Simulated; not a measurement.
## ZrO2 (Fm-3m), generalised stacking fault

Level of theory: DFT PBE, scalar-relativistic, plane waves, PAW. The runs took a 420 eV cutoff, a Γ-centred 7×7×3 mesh and Gaussian smearing (0.05 eV). No spin polarisation. Energies are free energies at this smearing, counted from the undisturbed cell; pressure is positive in compression.

The undisturbed cell (as given, not relaxed at this level; it stands at 6.8 GPa; this fluorite-type form isn't the usual structure):

```
Zr O
1.0
     2.53500   -2.53500    0.00000
     2.53500    0.00000   -2.53500
     5.07000    5.07000    5.07000
Zr O
3 6
Cartesian
  4.8588 -0.2112 -0.2112
  4.8588 4.8588 4.8588
  4.8588 2.3238 2.3238
  6.1263 1.0563 1.0563
  1.0563 1.0563 1.0563
  6.1263 3.5913 3.5913
  3.5913 -1.4787 -1.4787
  3.5913 3.5913 3.5913
  3.5913 1.0563 1.0563
```

The cut lies on the cell's a–b face, a (1 1 1) plane (indices in the standard cell, whose axes needn't be the Cartesian ones shown) of area 11.13 Å², between layers 0.73 Å apart. Vector c is tilted by f times 1·a − 1·b (length 3.585 Å) with the atoms' Cartesian places fixed: one unrelaxed fault a cell.

| f | γ (mJ/m²) | shear traction, the slope of γ along the slip (GPa) | gap on the mesh (eV) |
| --- | --- | --- | --- |
| 0.0000 | 0 | 0.0 | 3.48 |
| 0.1000 | 897 | 52.9 | 3.24 |
| 0.2000 | 4223 | 141.4 | 3.26 |
| 0.3000 | 11474 | 260.8 | 3.01 |
| 0.4000 | 21518 | 260.7 | 2.49 |
| 0.5000 | 26832 | 0.0 | 2.29 |
| 0.6000 | 21519 | -260.7 | 2.49 |
| 0.7000 | 11474 | -260.8 | 3.00 |
| 0.8000 | 4223 | -141.4 | 3.25 |
| 0.9000 | 897 | -52.9 | 3.25 |

Cost: 10 of the runs behind this (PBE single point; inputs of 9 atoms) took 1.3 to 13 s of wall time each (median 8.1 s), on 2 threads of Intel Xeon 6975P-C (Granite Rapids). Launch command: `dft run input.yaml --threads 2 --pin off --max-ram 5120MiB --backend cpu --events-out ev --progress --plain --runs-dir out`. The hosts were shared with other jobs. The program was a development build.
